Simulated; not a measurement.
## One structure, 4 elements: MgC2, CaC2, SrC2, BaC2

Plane-wave DFT with scalar-relativistic PAW potentials, cutoff 500 eV, Γ-centred meshes chosen by cell and gap, Gaussian smearing with energies taken to zero width. Every cell was relaxed (cell and atoms) in a run of its own, within the symmetry of its start. Functional: r2SCAN.

All members share space group I4/mmm and the same sites; only the element on one set of sites changes (Mg, Ca, Sr, Ba). Members needn't be the stable form of their composition. Energies over the elements, where given, are against the elements' standard states in the same functional (H₂, N₂, O₂ and halogens uncorrected, Hg as a solid). The first member:

Space group I4/mmm (No. 139). a = 3.613 Å, b = 3.613 Å, c = 5.631 Å, α = 90.00°, β = 90.00°, γ = 90.00°
```
atom site symmetry x y z
  Mg    2a     4/mmm  0.0000  0.0000  0.0000
   C    4e       4mm  0.0000  0.0000  0.3891
```

**Question.** How do size, gap and binding change down the group?

**Answer.**
| compound | V (Å³/atom) | a (Å) | c (Å) | gap on mesh (eV) | energy over elements (eV/atom) |
| --- | --- | --- | --- | --- | --- |
| MgC2 | 12.25 | 3.613 | 5.631 | 2.02 | 0.333 |
| CaC2 | 15.93 | 3.866 | 6.392 | 1.66 | -0.139 |
| SrC2 | 19.08 | 4.101 | 6.806 | 2.00 | -0.139 |
| BaC2 | 23.13 | 4.377 | 7.243 | 1.94 | -0.087 |

Over the series the volume grows at each step down the group; the gap has no steady trend; binding against the elements is strongest for Sr, level with Ca within the noise of separate runs.

Spin-orbit coupling is left out, which matters for the bands of heavy elements.

Timing: 9 timed runs behind this took 5.5 to 57 s of wall time each (median 13 s), on one thread of various Arm Neoverse and Intel Xeon processors (where recorded). Launch command of the longest: `dft run input.yaml --threads 1 --pin off --max-ram 2560MiB --backend cpu --events-out ev --progress --plain --runs-dir out`. Some hosts were shared, so the times are rough. The program was a development build.
